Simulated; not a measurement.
The system is EuFe2As2.

```
Eu As Fe
1.0
    -1.95310    1.95310    6.06235
     1.95310   -1.95310    6.06235
     1.95310    1.95310   -6.06235
Eu As Fe
1 2 2
Direct
  0.00000 0.00000 0.00000
  0.63750 0.63750 0.00000
  0.36250 0.36250 0.00000
  0.75000 0.25000 0.50000
  0.25000 0.75000 0.50000
```

Alike in all runs: program unnamed; functional PBE; potentials or basis built-in PAW; cutoff 420 eV (not typed: the program's choice for these potentials); k mesh 10 × 10 × 10; occupations fermi-dirac, width 0.05 eV.

The same cell was started in several ways:

```csv
start,free energy over the lowest (meV/atom),net moment (μB),site or absolute moments (μB),gap
"collinear spin, ferrimagnetic start of up to 7 μB",0.0,7.01,"Eu +6.78; As -0.02; Fe -1.63, +1.66",none (metal or under the smearing width)
"collinear spin, antiferromagnetic start of up to 7 μB",0.0,7.01,"Eu +6.78; As -0.02; Fe -1.63, +1.66",none (metal or under the smearing width)
no spin polarisation,1410.2,-,-,none (metal or under the smearing width)
"collinear spin, ferromagnetic start of up to 7 μB",9.9,8.44,Eu +6.78; As -0.05; Fe +0.76,none (metal or under the smearing width)
"collinear spin, random start of up to 1.26 μB",0.0,-7.01,"Eu -6.78; As +0.02; Fe +1.63, -1.66",none (metal or under the smearing width)
```

The spin-polarised runs without a constraint all converged, yet they end up to 10 meV/atom apart: a converged run can sit in a state that isn't the lowest. Allowing spin polarisation gains 1410 meV/atom. A still lower state may exist.

Caveats: without U or exact exchange the f levels are misplaced, which can close gaps and shift moments and volumes; spin-orbit coupling is left out, which moves the levels of the heavy elements (some runs); the starting moments weren't kept (some runs).

Time and hardware: 5 timed runs behind this (PBE single point; inputs of 5 atoms) needed 35 s to 5.1 min of wall time each (median 1.7 min), on 2 threads of Arm Neoverse V2. Launch command: `dft run input.yaml --threads 2 --pin off --max-ram 5632MiB --backend cpu --events-out ev --progress --plain --runs-dir out`. The hosts were shared, and the program was a development build.
